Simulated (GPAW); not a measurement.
# TePb (Pm-3m) in GPAW: notebook, part 2 of 2

GPAW 26.7.0. Earlier steps stand in the parts before.

## Step 4: Relaxation of cell and atoms, PBE+D4, target pressure 5 GPa, at which the enthalpy is minimised

Input file run.py:

```python
from ase.calculators.mixing import SumCalculator
from ase.filters import FrechetCellFilter
from ase.io import read, write
from ase.optimize import BFGS
from ase.units import GPa
from dftd4.ase import DFTD4
from gpaw import GPAW, PW

atoms = read('POSCAR')

calc = GPAW(mode=PW(600),
            xc='PBE',
            kpts={'size': (7, 7, 7), 'gamma': True},
            occupations={'name': 'fermi-dirac', 'width': 0.05},
            nbands=19,
            convergence={'density': 1e-05, 'forces': 0.0001},
            maxiter=150,
            txt='gpaw.txt')
atoms.calc = SumCalculator([calc, DFTD4(method='pbe')])
opt = BFGS(FrechetCellFilter(atoms, scalar_pressure=5 * GPa), trajectory='relax.traj', logfile='-')
done = opt.run(fmax=0.01, steps=40)
calc.write('gs.gpw')
write('result.traj', atoms)
print('Converged:', done)
print('Cell:', atoms.cell.cellpar().round(4))
print('Volume:', round(atoms.get_volume(), 4))
print(atoms.get_scaled_positions().round(5))
```

Input file POSCAR:

```
TePb
1.0
    4.0022870000      0.0000000000      0.0000000000
    0.0000000000      4.0022870000      0.0000000000
    0.0000000000      0.0000000000      4.0022870000
Pb Te
1 1
Direct
    0.0000000000      0.0000000000      0.0000000000
    0.5000000000      0.5000000000      0.5000000000
```

Potentials or basis: GPAW PAW data sets (gpaw-data 1.2.1), pw.

On the command line:

```sh
OMP_NUM_THREADS=1 python run.py
```

gpaw.txt:

```text
__  _  _
 | _ |_)|_||  |
 |__||  | ||/\| - 26.7.0

Input parameters:
  mode=PW(ecut=600.0),
  convergence={'density': 1e-05, 'forces': 0.0001},
  kpts=MonkhorstPack(size=(7, 7, 7), gamma=True),
  maxiter=150,
  nbands=19,
  occupations=Occupations(name='fermi-dirac', width=0.05),
  xc=XC(name='PBE')

Diagonalizing LCAO Hamiltonian
Converting LCAO to pw mode
   .---------.
  /|         |
 * |         |
 | |         |
 | |   Te    |
 | .---------.
 |/         /
 Pb--------*

Atoms  # Å, Bohr magnetons
|   | symbol |        x |        y |        z |    initial magnetic moments |
|---|--------|----------|----------|----------|-----------------------------|
| 0 |     Pb | 0.000000 | 0.000000 | 0.000000 | ( 0.0000,  0.0000,  0.0000) |
| 1 |     Te | 2.001143 | 2.001143 | 2.001143 | ( 0.0000,  0.0000,  0.0000) |
[... 253 lines left out ...]
Stress tensor  # eV/Ang^3
|        x |        y |        z |
|----------|----------|----------|
| 0.001635 | 0.000000 | 0.000000 |
| 0.000000 | 0.001635 | 0.000000 |
| 0.000000 | 0.000000 | 0.001635 |

Forces  # eV/Ang
|       x |       y |       z |
|---------|---------|---------|
| 0.00000 | 0.00000 | 0.00000 |  # Pb   0
| 0.00000 | 0.00000 | 0.00000 |  # Te   1

Interpolating wave functions to new cell

              Te
[... 259 lines left out ...]
Stress tensor  # eV/Ang^3
|         x |         y |         z |
|-----------|-----------|-----------|
| -0.000419 |  0.000000 |  0.000000 |
|  0.000000 | -0.000419 |  0.000000 |
|  0.000000 |  0.000000 | -0.000419 |

Forces  # eV/Ang
|       x |       y |       z |
|---------|---------|---------|
| 0.00000 | 0.00000 | 0.00000 |  # Pb   0
| 0.00000 | 0.00000 | 0.00000 |  # Te   1

Interpolating wave functions to new cell

              Te

       Pb

Atoms  # Å, Bohr magnetons
|   | symbol |        x |        y |        z |    initial magnetic moments |
|---|--------|----------|----------|----------|-----------------------------|
| 0 |     Pb | 0.000000 | 0.000000 | 0.000000 | ( 0.0000,  0.0000,  0.0000) |
| 1 |     Te | 1.988263 | 1.988263 | 1.988263 | ( 0.0000,  0.0000,  0.0000) |

Unit cell  # Å
| periodic |         x |         y |         z |  lengths |    angles |
|----------|-----------|-----------|-----------|----------|-----------|
|      yes |  3.976526 | -0.000000 | -0.000000 | 3.976526 | 90.000000 |
|      yes | -0.000000 |  3.976526 |  0.000000 | 3.976526 | 90.000000 |
|      yes |  0.000000 |  0.000000 |  3.976526 | 3.976526 | 90.000000 |

Number of symmetries: 48
Symmetry operations  # r_c * U_cc + t_c -> r_c
|    | kind |            matrix            |
|----|------|------------------------------|
|  0 |  E   |  1, 0, 0,  0, 1, 0,  0, 0, 1 |
|  1 |  σ   |  1, 0, 0,  0, 1, 0,  0, 0,-1 |
|  2 |  σ   |  1, 0, 0,  0, 0, 1,  0, 1, 0 |
|  3 |  C4  |  1, 0, 0,  0, 0, 1,  0,-1, 0 |
|  4 |  C4  |  1, 0, 0,  0, 0,-1,  0, 1, 0 |
|  5 |  σ   |  1, 0, 0,  0, 0,-1,  0,-1, 0 |
|  6 |  σ   |  1, 0, 0,  0,-1, 0,  0, 0, 1 |
|  7 |  C2  |  1, 0, 0,  0,-1, 0,  0, 0,-1 |
|  8 |  σ   |  0, 1, 0,  1, 0, 0,  0, 0, 1 |
[... 250 lines left out ...]
Atoms  # Å, Bohr magnetons
|   | symbol |        x |        y |        z |    initial magnetic moments |
|---|--------|----------|----------|----------|-----------------------------|
| 0 |     Pb | 0.000000 | 0.000000 | 0.000000 | ( 0.0000,  0.0000,  0.0000) |
| 1 |     Te | 1.978259 | 1.978259 | 1.978259 | ( 0.0000,  0.0000,  0.0000) |

Unit cell  # Å
| periodic |         x |        y |         z |  lengths |    angles |
|----------|-----------|----------|-----------|----------|-----------|
|      yes |  3.956518 | 0.000000 | -0.000000 | 3.956518 | 90.000000 |
|      yes | -0.000000 | 3.956518 |  0.000000 | 3.956518 | 90.000000 |
|      yes |  0.000000 | 0.000000 |  3.956518 | 3.956518 | 90.000000 |

Number of symmetries: 48
Symmetry operations  # r_c * U_cc + t_c -> r_c
|    | kind |            matrix            |
|----|------|------------------------------|
|  0 |  E   |  1, 0, 0,  0, 1, 0,  0, 0, 1 |
|  1 |  σ   |  1, 0, 0,  0, 1, 0,  0, 0,-1 |
|  2 |  σ   |  1, 0, 0,  0, 0, 1,  0, 1, 0 |
|  3 |  C4  |  1, 0, 0,  0, 0, 1,  0,-1, 0 |
|  4 |  C4  |  1, 0, 0,  0, 0,-1,  0, 1, 0 |
|  5 |  σ   |  1, 0, 0,  0, 0,-1,  0,-1, 0 |
|  6 |  σ   |  1, 0, 0,  0,-1, 0,  0, 0, 1 |
|  7 |  C2  |  1, 0, 0,  0,-1, 0,  0, 0,-1 |
|  8 |  σ   |  0, 1, 0,  1, 0, 0,  0, 0, 1 |
[... 231 lines left out ...]
Stress tensor  # eV/Ang^3
|         x |         y |         z |
|-----------|-----------|-----------|
| -0.007395 | -0.000000 |  0.000000 |
| -0.000000 | -0.007395 |  0.000000 |
|  0.000000 |  0.000000 | -0.007395 |

Forces  # eV/Ang
|       x |        y |        z |
|---------|----------|----------|
| 0.00000 |  0.00000 | -0.00000 |  # Pb   0
| 0.00000 | -0.00000 | -0.00000 |  # Te   1

Interpolating wave functions to new cell

              Te

       Pb

Atoms  # Å, Bohr magnetons
|   | symbol |        x |         y |         z |    initial magnetic moments |
|---|--------|----------|-----------|-----------|-----------------------------|
| 0 |     Pb | 0.000000 | -0.000000 | -0.000000 | ( 0.0000,  0.0000,  0.0000) |
| 1 |     Te | 1.935650 |  1.935650 |  1.935650 | ( 0.0000,  0.0000,  0.0000) |

Unit cell  # Å
| periodic |        x |         y |        z |  lengths |    angles |
|----------|----------|-----------|----------|----------|-----------|
|      yes | 3.871301 | -0.000000 | 0.000000 | 3.871301 | 90.000000 |
|      yes | 0.000000 |  3.871301 | 0.000000 | 3.871301 | 90.000000 |
|      yes | 0.000000 |  0.000000 | 3.871301 | 3.871301 | 90.000000 |

Number of symmetries: 48
Symmetry operations  # r_c * U_cc + t_c -> r_c
|    | kind |            matrix            |
|----|------|------------------------------|
|  0 |  E   |  1, 0, 0,  0, 1, 0,  0, 0, 1 |
|  1 |  σ   |  1, 0, 0,  0, 1, 0,  0, 0,-1 |
|  2 |  σ   |  1, 0, 0,  0, 0, 1,  0, 1, 0 |
|  3 |  C4  |  1, 0, 0,  0, 0, 1,  0,-1, 0 |
|  4 |  C4  |  1, 0, 0,  0, 0,-1,  0, 1, 0 |
|  5 |  σ   |  1, 0, 0,  0, 0,-1,  0,-1, 0 |
|  6 |  σ   |  1, 0, 0,  0,-1, 0,  0, 0, 1 |
|  7 |  C2  |  1, 0, 0,  0,-1, 0,  0, 0,-1 |
|  8 |  σ   |  0, 1, 0,  1, 0, 0,  0, 0, 1 |
[... 232 lines left out ...]
Stress tensor  # eV/Ang^3
|         x |         y |         z |
|-----------|-----------|-----------|
| -0.027817 | -0.000000 |  0.000000 |
| -0.000000 | -0.027817 |  0.000000 |
|  0.000000 |  0.000000 | -0.027817 |

Forces  # eV/Ang
|       x |       y |        z |
|---------|---------|----------|
| 0.00000 | 0.00000 |  0.00000 |  # Pb   0
| 0.00000 | 0.00000 | -0.00000 |  # Te   1

Interpolating wave functions to new cell

             Te
[... 261 lines left out ...]
Stress tensor  # eV/Ang^3
|         x |         y |         z |
|-----------|-----------|-----------|
| -0.049534 |  0.000000 |  0.000000 |
|  0.000000 | -0.049534 |  0.000000 |
|  0.000000 |  0.000000 | -0.049534 |

Forces  # eV/Ang
|       x |        y |       z |
|---------|----------|---------|
| 0.00000 | -0.00000 | 0.00000 |  # Pb   0
| 0.00000 | -0.00000 | 0.00000 |  # Te   1

Interpolating wave functions to new cell

             Te

       Pb

Atoms  # Å, Bohr magnetons
|   | symbol |        x |         y |         z |    initial magnetic moments |
|---|--------|----------|-----------|-----------|-----------------------------|
| 0 |     Pb | 0.000000 | -0.000000 | -0.000000 | ( 0.0000,  0.0000,  0.0000) |
| 1 |     Te | 1.900208 |  1.900208 |  1.900208 | ( 0.0000,  0.0000,  0.0000) |

Unit cell  # Å
| periodic |        x |         y |         z |  lengths |    angles |
|----------|----------|-----------|-----------|----------|-----------|
|      yes | 3.800417 | -0.000000 | -0.000000 | 3.800417 | 90.000000 |
|      yes | 0.000000 |  3.800417 |  0.000000 | 3.800417 | 90.000000 |
|      yes | 0.000000 |  0.000000 |  3.800417 | 3.800417 | 90.000000 |

Number of symmetries: 48
Symmetry operations  # r_c * U_cc + t_c -> r_c
|    | kind |            matrix            |
|----|------|------------------------------|
|  0 |  E   |  1, 0, 0,  0, 1, 0,  0, 0, 1 |
|  1 |  σ   |  1, 0, 0,  0, 1, 0,  0, 0,-1 |
|  2 |  σ   |  1, 0, 0,  0, 0, 1,  0, 1, 0 |
|  3 |  C4  |  1, 0, 0,  0, 0, 1,  0,-1, 0 |
|  4 |  C4  |  1, 0, 0,  0, 0,-1,  0, 1, 0 |
|  5 |  σ   |  1, 0, 0,  0, 0,-1,  0,-1, 0 |
|  6 |  σ   |  1, 0, 0,  0,-1, 0,  0, 0, 1 |
|  7 |  C2  |  1, 0, 0,  0,-1, 0,  0, 0,-1 |
|  8 |  σ   |  0, 1, 0,  1, 0, 0,  0, 0, 1 |
[... 237 lines left out ...]
Forces  # eV/Ang
|        x |        y |        z |
|----------|----------|----------|
|  0.00000 |  0.00000 | -0.00000 |  # Pb   0
| -0.00000 | -0.00000 | -0.00000 |  # Te   1

# Writing to gs.gpw (mode='')
```

Wall time 1.7 min (1 thread of Arm Neoverse V1, shared host); peak memory 0.24 GiB.

Results:

* Free energy: -8.2094 eV
* Relaxed volume: 27.45 Å³/atom
* Relaxed cell: a = 3.800 Å, b = 3.800 Å, c = 3.800 Å, α = 90.00°, β = 90.00°, γ = 90.00°
* Space group after relaxing (to 0.05 Å): Pm-3m (No. 221)
* Energy change on relaxing (the enthalpy is what falls): +54.0 meV/atom
* Ionic steps: 7
* Pressure after relaxing: 5.0 GPa
* Band gap on the k mesh: none (metal or under the smearing width)
* Dispersion energy per atom: -0.524 eV

Step by step:
```csv
step,energy change (eV),largest force (eV/Å),pressure (GPa),volume (Å³)
1,0.0000,0.0000,3.08,64.11
2,0.0129,0.0000,3.89,63.58
3,0.0235,0.0000,0.75,62.88
4,0.0225,0.0000,-0.62,61.94
5,0.0380,0.0000,2.11,58.02
6,0.1170,0.0000,5.29,54.61
7,0.1080,0.0000,5.00,54.89
```

Final structure:
```yaml
crystal:
  lattice:
    - [3.80042, 0.00000, 0.00000]
    - [0.00000, 3.80042, 0.00000]
    - [0.00000, 0.00000, 3.80042]
  atoms:
    - { symbol: Pb, position: [0.00000, 0.00000, 0.00000] }
    - { symbol: Te, position: [0.50000, 0.50000, 0.50000] }
```

Caveat: the real-space grid changes only in steps as the cell moves; pairwise dispersion overbinds metals, which lowers pressure and volume. Spin-orbit coupling is left out, which matters for the levels of Pb, Te.

## Step 5: Overview

| task | level | cell | smearing | optimizer | fmax | max steps | convergence | target pressure | gap on the mesh (eV) | pressure (GPa) |
| --- | --- | --- | --- | --- | --- | --- | --- | --- | --- | --- |
| single point | PBE | as given | gaussian 0.028 eV | - | - | - | - | - | none | -0.2 |
| relaxation of cell and atoms | PBE+D3(BJ) | relaxed | fermi-dirac 0.05 eV | LBFGS | 0.02 eV/Å | 100 | density=1e-05 forces=0.0001 | - | none | 0.0 |
| relaxation of cell and atoms | PBE+D4 | relaxed to 5 GPa | fermi-dirac 0.05 eV | BFGS | 0.01 eV/Å | 40 | density=1e-05 forces=0.0001 | 5 GPa | none | 5.0 |

Alike in all rows: potentials or basis GPAW PAW data sets (gpaw-data 1.2.1), pw; no spin polarisation; k mesh 7 × 7 × 7; cutoff (eV) 600.

Caveats: the real-space grid changes only in steps as the cell moves (some runs); pairwise dispersion overbinds metals, which lowers pressure and volume (some runs).

Total energies depend on the potentials used, so only differences within one code and one set of settings carry meaning.
